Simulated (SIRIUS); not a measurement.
Runs of SIRIUS 7.12.0 on CuO (Tenorite). It takes space group Cc (No. 9, monoclinic). Conventional cell: a = 4.689 Å, b = 3.427 Å, c = 5.132 Å, α = 90.00°, β = 99.65°, γ = 90.00°. Cu (site symmetry 1) has 4 O at 1.91 to 2.02 Å as nearest neighbours. O (site symmetry 1) is surrounded by 4 Cu at 1.91 to 2.02 Å. 

| level | k mesh | cutoff (eV) | muffin tin radii | basis cutoff (gk_cutoff) | cutoff of density and potential (pw_cutoff) | reference energy of the basis | mesh quality | gap on the mesh (eV) | largest force (eV/Å) |
| --- | --- | --- | --- | --- | --- | --- | --- | --- | --- |
| PBEsol | 10 × 10 × 5 | 365 | Cu 2.08, O 1.39 bohr | 5.18 1/bohr | 27 1/bohr | 0.23 Ha | not flagged | none | (a) |
| PBEsol | 5 × 5 × 2 | 350 | Cu 2.13, O 1.42 bohr | 5.07 1/bohr | 26 1/bohr | 0.24 Ha | coarse | none | 0.79 |
| LDA | 5 × 5 × 2 | 350 | Cu 2.13, O 1.42 bohr | 5.07 1/bohr | 26 1/bohr | 0.24 Ha | coarse | none | 0.84 |
| BLYP | 5 × 5 × 2 | 350 | Cu 2.13, O 1.42 bohr | 5.07 1/bohr | 26 1/bohr | 0.24 Ha | coarse | none | 0.80 |

Alike in all rows: task single point; potentials or basis all-electron FP-LAPW, apw+lo standard; no spin polarisation; cell as given; smearing fermi-dirac 0.05 eV.

Estimate the missing entries.

(a) 0.76.

Caveats: some runs use coarse meshes; the run has no spin polarisation; semilocal functionals often make such compounds metallic where correlation or magnetic order opens a gap, which also shifts bond lengths.

A k mesh can miss the band edges.

A gap of «none» marks a metal or a gap under the smearing width.

Not every run made on this cell is shown here.

Wall time of the runs with 4 atoms in the input: LDA single point, 2.2 min on 2 threads; BLYP single point, 2.2 min on 2 threads; PBEsol single point (2 runs), 2.3 to 24 min each on 1 to 2 threads. They ran on Arm Neoverse V2. Each time covers all that its run computed. The hosts were shared, so the times are rough.
